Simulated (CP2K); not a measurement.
Wanted: the native input for a CP2K 2026.2 run.

```yaml
Task: single point
Functional: PBE
Potentials_or_basis: POTENTIAL_UZH Rh GTH-PBE-q17; GTH_POTENTIALS Mn GTH-PBE-q15; DZVP-MOLOPT-PBE-GTH, DZVP-MOLOPT-SR-GTH basis
Density_cutoff: 6803 eV
k_mesh: 4 × 7 × 7
Occupations: fermi-dirac, width 0.05 eV
Spin: collinear spin, ferromagnetic start
Starting_moments: "[2.1, 2.1, 5.5, 5.5] μB"
SCF_solver: diagonalisation with k points
Quickstep_method: GPW
EPS_DEFAULT: 1.0E-9
EPS_SCF: 1.0E-6
MAX_SCF: 150
SCF_GUESS: ATOMIC
k_points_reduced_by_the_point_group: yes
Mesh_centred_on_Gamma: yes
CHOLESKY: OFF
EPS_EIGVAL: 1.0E-7
MIXING_METHOD: PULAY_MIXING
MIXING_ALPHA: 0.4
NBUFFER: 6
NGRIDS: 4
Basis_sets: Rh DZVP-MOLOPT-PBE-GTH-q17, Mn DZVP-MOLOPT-SR-GTH-q15
Potentials: Rh GTH-PBE-q17 of POTENTIAL_UZH, Mn GTH-PBE-q15 of GTH_POTENTIALS
MULTIPLICITY_of_the_start: 17
ADDED_MOS: "[26, 42]"
REL_CUTOFF_Ry: 60 Ry
MIXING_BETA_1/bohr: 1.5 1/bohr
CUTOFF_of_the_grids: 500 Ry
```

The system is MnRh.

```xyz
4
Lattice="6.0880 0.0000 0.0000 0.0000 3.0440 0.0000 0.0000 0.0000 3.0440" Properties=species:S:1:pos:R:3 pbc="T T T"
Rh    1.5220    1.5220    1.5220
Rh    4.5660    1.5220    1.5220
Mn    0.0000    0.0000    0.0000
Mn    3.0440    0.0000    0.0000
```

The input as run:

mnrh_scf.inp

```
&GLOBAL
  PROJECT mnrh_scf
  RUN_TYPE ENERGY_FORCE
  PRINT_LEVEL LOW
&END GLOBAL
&FORCE_EVAL
  METHOD QS
  STRESS_TENSOR ANALYTICAL
  &DFT
    BASIS_SET_FILE_NAME BASIS_MOLOPT_UZH
    BASIS_SET_FILE_NAME BASIS_MOLOPT
    POTENTIAL_FILE_NAME POTENTIAL_UZH
    UKS T
    MULTIPLICITY 17
    &MGRID
      CUTOFF 500
      REL_CUTOFF 60
      NGRIDS 4
    &END MGRID
    &QS
      METHOD GPW
      EPS_DEFAULT 1.0E-9
    &END QS
    &KPOINTS
      SCHEME MONKHORST-PACK 4 7 7
      GAMMA_CENTERED T
      SYMMETRY T
      SYMMETRY_BACKEND SPGLIB
    &END KPOINTS
    &SCF
      SCF_GUESS ATOMIC
      EPS_SCF 1.0E-6
      MAX_SCF 150
      ADDED_MOS 26 42
      CHOLESKY OFF
      EPS_EIGVAL 1.0E-7
      &DIAGONALIZATION ON
        ALGORITHM STANDARD
      &END DIAGONALIZATION
      &MIXING ON
        METHOD PULAY_MIXING
        ALPHA 0.4
        BETA 1.5
        NBUFFER 6
      &END MIXING
      &SMEAR ON
        METHOD FERMI_DIRAC
        ELECTRONIC_TEMPERATURE 580.23
      &END SMEAR
    &END SCF
    &XC
      &XC_FUNCTIONAL PBE
      &END XC_FUNCTIONAL
    &END XC
    &PRINT
      &KPOINTS ON
      &END KPOINTS
      &MULLIKEN ON
      &END MULLIKEN
      &MO ON
        ENERGIES T
        OCCUPATION_NUMBERS T
        &EACH
          QS_SCF 0
        &END EACH
        ADD_LAST NUMERIC
      &END MO
      &LOWDIN ON
      &END LOWDIN
      &HIRSHFELD ON
        SHAPE_FUNCTION DENSITY
      &END HIRSHFELD
      &E_DENSITY_CUBE ON
        STRIDE 2
      &END E_DENSITY_CUBE
      &V_HARTREE_CUBE ON
        STRIDE 2
      &END V_HARTREE_CUBE
      &ELF_CUBE ON
        STRIDE 2
      &END ELF_CUBE
    &END PRINT
  &END DFT
  &SUBSYS
    &CELL
      A 6.0880000000 0.0000000000 0.0000000000
      B 0.0000000000 3.0440000000 0.0000000000
      C 0.0000000000 0.0000000000 3.0440000000
      PERIODIC XYZ
    &END CELL
    &COORD
      SCALED
      Rh  0.2500000000 0.5000000000 0.5000000000
      Rh  0.7500000000 0.5000000000 0.5000000000
      Mn  0.0000000000 0.0000000000 0.0000000000
      Mn  0.5000000000 0.0000000000 0.0000000000
    &END COORD
    &KIND Rh
      BASIS_SET DZVP-MOLOPT-PBE-GTH-q17
      POTENTIAL GTH-PBE-q17
      MAGNETIZATION 2.1
    &END KIND
    &KIND Mn
      BASIS_SET DZVP-MOLOPT-SR-GTH-q15
      POTENTIAL GTH-PBE-q15
      POTENTIAL_FILE_NAME GTH_POTENTIALS
      MAGNETIZATION 5.5
    &END KIND
    &PRINT
      &ATOMIC_COORDINATES ON
      &END ATOMIC_COORDINATES
      &CELL ON
      &END CELL
      &SYMMETRY ON
      &END SYMMETRY
    &END PRINT
  &END SUBSYS
  &PRINT
    &FORCES ON
    &END FORCES
    &STRESS_TENSOR ON
    &END STRESS_TENSOR
  &END PRINT
&END FORCE_EVAL
```

Potentials or basis: POTENTIAL_UZH Rh GTH-PBE-q17; GTH_POTENTIALS Mn GTH-PBE-q15; DZVP-MOLOPT-PBE-GTH, DZVP-MOLOPT-SR-GTH basis.

Run with:

```bash
$ OMP_NUM_THREADS=1 cp2k.psmp -i mnrh_scf.inp -o mnrh_scf.out
```

It gave:

The pressure is -1.9 GPa, the band gap on the k mesh is none (metal or under the smearing width) and the net moment is 8.16 μB per cell. The absolute moment is 8.23 μB per cell. The site moments are Rh +0.32; Mn +3.76 μB, the mulliken charges are Rh -0.20; Mn +0.20 e and the hirshfeld charges are Rh +0.08; Mn -0.08 e.

Caveat: Mulliken charges move with the basis; the basis of atomic orbitals isn't converged, which shifts pressures, moduli and gaps.

It took 2.8 min on 1 thread of Arm Neoverse V2 (shared host), peak memory 0.53 GiB.
